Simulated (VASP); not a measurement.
# AlAgS2 under changes of volume

One of the cells (19.093 Å³/atom); the others are scaled copies at fixed shape and fractional positions:

```xyz
4
Lattice="3.5637 0.0000 0.0000 -1.7819 3.0863 0.0000 0.0000 0.0000 6.9439" Properties=species:S:1:pos:R:3 pbc="T T T"
Ag    0.0000    2.0575    3.7720
S     1.7819    1.0288    5.5884
S     0.0000    2.0575    1.3103
Al    0.0000    0.0000    0.0575
```

The cell comes from a database or a generator and needn't be the stable form of this composition.

```yaml
Program: VASP 6.6.1
Functional: PBE
Potentials_or_basis: VASP PAW PBE potentials, release 64 (Ag, S, Al)
Cutoff: 520 eV
k_mesh: 9 × 9 × 4
Occupations: fermi-dirac, width 0.05 eV
Spin: no spin polarisation
```

```tsv
volume (Å³/atom)	energy over the lowest point (meV/atom)	pressure (GPa)	gap on the mesh (eV)	largest force (eV/Å)
17.596	16.18	5.5	1.98	0.341
17.970	5.73	3.4	1.88	0.242
18.344	0.00	1.5	1.80	0.150
19.093	?	?	?	?
19.467	6.41	-3.1	1.54	0.099
19.842	15.08	-4.4	1.45	0.172
```

**Question.** What does the run at 19.093 Å³/atom give?

**Answer.** Energy over the lowest point 0.76 meV/atom; pressure -1.8 GPa; gap on the mesh 1.62 eV; largest force 0.028 eV/Å.

Worked out: A Birch-Murnaghan fit of order 3 (a polynomial in V^(-2/3)) to the other rows has its minimum at 18.67 Å³/atom with B0 = V·E''(V) = 82 GPa and B' = 4.6 at fixed shape and positions, which overstates the stiffness. It gives 0.77 meV/atom at 19.093 Å³/atom, against the run's 0.76, and -dE/dV = -1.7 GPa, against -1.8. A straight line through the other rows of the gap, of slope -4.37 eV per unit of ln V, gives 1.62 eV, against the run's 1.62.

Energies are extrapolated to zero smearing.

Caveats: an odd mesh through Γ misses points on the zone boundary, where band edges often lie. Spin-orbit coupling on Ag is left out.

Time and hardware: 6 timed runs behind this (PBE equation of state; inputs of 4 atoms) took 1.7 to 2.1 min of wall time each (median 1.9 min), on one MPI rank of AMD EPYC 7R43 (Zen 3). Launch command: `mpirun -np 1 vasp_std > vasp.out`. The hosts were shared, so the times are rough.
